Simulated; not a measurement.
**LuSb under changes of volume**

One of the cells (28.076 Å³/atom); the others are scaled copies at fixed shape and fractional positions:

```
Lu Sb
1.0
     0.00000    3.03933    3.03933
     3.03933    0.00000    3.03933
     3.03933    3.03933    0.00000
Lu Sb
1 1
Direct
  0.00000 0.00000 0.00000
  0.50000 0.50000 0.50000
```

The cell is a database's computed one.

```yaml
Program: an electronic-structure code
Functional: PBE
Potentials_or_basis: built-in PAW
Cutoff: "420 eV (not typed: the program's choice for these potentials)"
k_mesh: 8 × 8 × 8
Occupations: fermi-dirac, width 0.05 eV
Spin: no spin polarisation
```

```csv
volume (Å³/atom),energy over the lowest point (meV/atom),pressure (GPa)
26.391,27.70,4.9
26.953,13.13,3.3
27.514,?,?
28.076,0.00,0.5
28.637,0.46,-0.7
29.199,5.03,-1.8
29.760,13.29,-2.8
```

Q: What does the run at 27.514 Å³/atom give?

A: Energy over the lowest point 4.08 meV/atom; pressure 1.8 GPa.

Worked out: A Birch-Murnaghan fit of order 3 (a polynomial in V^(-2/3)) to the other rows has its minimum at 28.30 Å³/atom with B0 = V·E''(V) = 63 GPa and B' = 3.9. It gives 4.08 meV/atom at 27.514 Å³/atom, against the run's 4.08, and -dE/dV = 1.8 GPa, against 1.8.

Energies are extrapolated to zero smearing.

Cost: 7 timed runs behind this (PBE single point; inputs of 2 atoms) took 3.5 to 4.9 s of wall time each (median 4.5 s), on one thread of Intel Xeon at 2.3 GHz. Launch command: `dft run input.yaml --threads 1 --pin off --max-ram 3584MiB --backend cpu --events-out ev --progress --plain --runs-dir out`. The hosts were shared, and the program was a development build.
